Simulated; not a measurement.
# GaAs: Cd on a Ga site

Level of theory: PBEsol, collinear spin where a state has unpaired electrons to hold, scalar-relativistic; plane waves to 420 eV (PAW set soft_2), k-mesh 2×2×2 shifted by half a step.

The relaxed host crystal (Kohn–Sham gap 0.43 eV over the whole zone):

```
CELL_PARAMETERS angstrom
0.00000 2.82893 2.82893
2.82893 0.00000 2.82893
2.82893 2.82893 0.00000
ATOMIC_POSITIONS crystal
Ga 0.00000 0.00000 0.00000
As 0.25000 0.25000 0.25000
```

Supercell of 32 atoms, rows of the matrix [[-1,-1,3],[-1,-1,-1],[3,-1,-1]] times the cell vectors; Cd on a Ga site at (0.000, 0.000, 0.000) in fractions of the cell above. Atoms are relaxed at the host's cell; charged cells sit in a uniform background.

The defect was relaxed in the charges 0, -1. Distances from the Cd atom (Å), by shell of the perfect crystal:

| shell | perfect crystal | state A | state B |
| --- | --- | --- | --- |
| 4 As | 2.45 | 2.55 | 2.57 |

| state | moment of the cell (μB) | moment on Cd (μB) | gap of the cell on the mesh (eV) | carriers |
| --- | --- | --- | --- | --- |
| A | 0.00 | 0.00 | 1.71 | none in the bands |
| B | 0.48 | 0.01 | 0.00 | in a band of the host or near its edge |

On this mesh the host's own supercell has a gap of 2.03 eV.

Problem. Which state has which charge?

Solution. A has charge -1; B has charge 0.

Problem. What do these numbers say about the valence and the carriers?

Solution. At charge 0 a carrier lies in a band of the host or at its edge (levels aligned by the semicore states), so it isn't shown to be bound to the defect (semilocal functionals spread carriers too far and can miss a bound one), and no level is taken from that state.

Problem. Which charge does the defect take as the Fermi level crosses the gap?

Solution. No transition between neighbouring charges can be given. At the valence band top the charges 0 and -1 tie once band filling is counted. Lowest charge for a Fermi level at mid gap: -1, at the conduction band bottom: -1 (among the charges 0, -1). With the Fermi level at the valence band top the state -1 costs 1.21 eV, and 1.00 eV with the Fermi level at mid gap, which lies 0.21 eV above the valence band top; atoms are taken from and to the elements' standard states.

No formation energy is given for the neutral state, since the neutral cell holds a carrier in a band.

Relaxed cell at charge -1:

```
GaAs Cd_Ga charge -1
1.0
     5.6579    5.6579   -5.6579
    -5.6579   -5.6579   -5.6579
    -5.6579    5.6579    5.6579
Cd Ga As
1 15 16
Direct
  0.2500 0.5000 0.2500
  0.4990 0.2465 0.2500
  0.7500 0.0000 0.2500
  0.7500 0.5000 0.7500
  0.9965 0.5000 0.4990
  0.2500 0.2465 0.4990
  0.5035 0.0025 0.5035
  0.7525 0.7535 0.5035
  0.9965 0.7490 0.2500
  0.4990 0.5000 0.9965
  0.7475 0.2510 0.0010
  0.0010 0.2510 0.7475
  0.2500 0.0000 0.7500
  0.5035 0.7535 0.7525
  0.0010 0.9975 0.0010
  0.2500 0.7490 0.9965
  0.2500 0.5000 0.9894
  0.4972 0.2493 0.9993
  0.7522 0.0022 0.0028
  0.7478 0.5000 0.5007
  0.9894 0.5000 0.2500
  0.2500 0.2394 0.2500
  0.5007 0.9978 0.2500
  0.7478 0.7507 0.2500
  0.9993 0.7472 0.9993
  0.5007 0.5000 0.7478
  0.7522 0.2528 0.7522
  0.9993 0.2493 0.4972
  0.2500 0.9978 0.5007
  0.5106 0.7606 0.5106
  0.0028 0.0022 0.7522
  0.2500 0.7507 0.7478
```

Caveats: semilocal functionals make gaps too small, which shifts levels too; small supercell, so energies and levels can be off by tenths of an eV; the atoms kept the symmetry of the start, so a distorted state could lie lower; the program doubts the potential alignment, as is usual in cells this small.

Timing: 6 of the runs behind this needed 2.2 s to 2.1 min of wall time each (median 16 s), on 8 threads of Arm Neoverse N1. For example: PBEsol cell relaxation (2 atoms), 4.2 s; PBEsol phonon run, 13 s; PBEsol single point (32 atoms), 20 s; PBEsol relaxation (2 runs, 32 atoms), 62 s to 2.1 min each. Launch command: `dft run input.yaml --threads 8 --pin off --max-ram 16384MiB --backend cpu --events-out ev --progress --plain --runs-dir out`. The times give a sense of scale, and aren't a controlled comparison. The machines were shared, and the program was a development build.
